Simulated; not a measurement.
TaC: relaxation of cell and atoms with PBE+D3(BJ)

The system is TaC.

```xyz
2
Lattice="0.0000 2.2230 2.2230 2.2230 0.0000 2.2230 2.2230 2.2230 0.0000" Properties=species:S:1:pos:R:3 pbc="T T T"
Ta    0.0000    0.0000    0.0000
C     2.2230    2.2230    2.2230
```

```json
{
  "Program": "unnamed code",
  "Task": "relaxation of cell and atoms",
  "Functional": "PBE",
  "Dispersion": "D3(BJ)",
  "Potentials or basis": "all-electron LAPW, scalar-relativistic",
  "Basis error allowed": "0.001 eV/atom",
  "k mesh": "10 × 10 × 10",
  "Occupations": "fermi-dirac, width 0.05 eV",
  "Spin": "no spin polarisation"
}
```

* Relaxed volume: 10.97 Å³/atom
* Relaxed cell: a = 3.142 Å, b = 3.142 Å, c = 3.142 Å, α = 60.00°, β = 60.00°, γ = 60.00°
* Space group after relaxing (to 0.05 Å): Fm-3m (No. 225)
* Energy gained by relaxing: 0.0 meV/atom
* Ionic steps: 4
* Pressure after relaxing: 0.0 GPa

Final structure:
```
Ta C
1.0
     0.00000    2.22185    2.22185
     2.22185    0.00000    2.22185
     2.22185    2.22185    0.00000
Ta C
1 1
Direct
  0.00000 0.00000 0.00000
  0.50000 0.50000 0.50000
```

Run time: 21 s on 1 thread of Arm Neoverse V2, with other jobs on the host, peak memory 0.34 GiB.

Spin-orbit coupling is left out, which matters for the levels of Ta.
